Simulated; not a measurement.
K₂CO₃: field gradients at two levels of theory

Cell: an entry of the Crystallography Open Database (COD), its atoms then relaxed with PBE in this cell.

Space group C2/c (No. 15); a = 5.6750, b = 9.9200, c = 7.0180 Å, β = 96.80°.

```csv
site,Wyckoff,site symmetry,x,y,z
K1,4e,2,0.5000,0.8346,0.7500
K3,4a,-1,0.0000,0.0000,0.0000
C,4e,2,0.5000,0.8329,0.2500
O7,4e,2,0.5000,0.7019,0.2500
O9,8f,1,0.6830,0.8982,0.2027
```

One atom of each set is listed; the run and its k-mesh use a cell of 12 atoms with edges of 5.71, 5.71, 7.02 Å.

First run. All values are calculated (DFT, PBE, plane waves and PAW, scalar-relativistic, 420 eV cutoff, Γ-centred 5×5×4 k-points, Fermi–Dirac smearing 0.02 eV), not measured.

| site | V_zz (10²¹ V/m²) | η |
| --- | --- | --- |
| K1 | 3.57 | 0.08 |
| K3 | 1.45 | 0.56 |
| C | 2.63 | 0.00 |
| O7 | -11.88 | 0.96 |
| O9 | -11.83 | 0.97 |

Second run. The same atoms and settings, except that the functional is r2SCAN and the cutoff is 500 eV.

Problem. What does the second run give?

Solution. 

```json
{"site": "K1", "V_zz": "3.70", "η": "0.08", "change of V_zz": "+0.13"}
{"site": "K3", "V_zz": "1.51", "η": "0.55", "change of V_zz": "+0.06"}
{"site": "C", "V_zz": "3.11", "η": "0.00", "change of V_zz": "+0.48"}
{"site": "O7", "V_zz": "-12.36", "η": "0.96", "change of V_zz": "-0.48"}
{"site": "O9", "V_zz": "-12.26", "η": "0.98", "change of V_zz": "-0.43"}
```

The largest change of V_zz is on C, from 2.63 to 3.11. In per cent, |V_zz| changes by +4 on K, +18 on C, +4 on O (all sites that start above 0.5).

The database entry as given showed forces above 3 eV/Å or a pressure above 30 GPa, though relaxing it moves no atom far.
For the second run: The largest force is 0.5 eV/Å, so the atoms aren't at the calculated equilibrium and relaxing them would move these values.

Time and hardware: of two timed runs behind this (inputs of 12 atoms), the shorter needed 55 s of wall time and the longer 94 s, on one thread of Arm Neoverse V2. Launch command: `dft run input.yaml --threads 1 --pin off --max-ram 3072MiB --backend cpu --events-out ev --progress --plain --runs-dir out`. The hosts were shared, and the program was a development build.
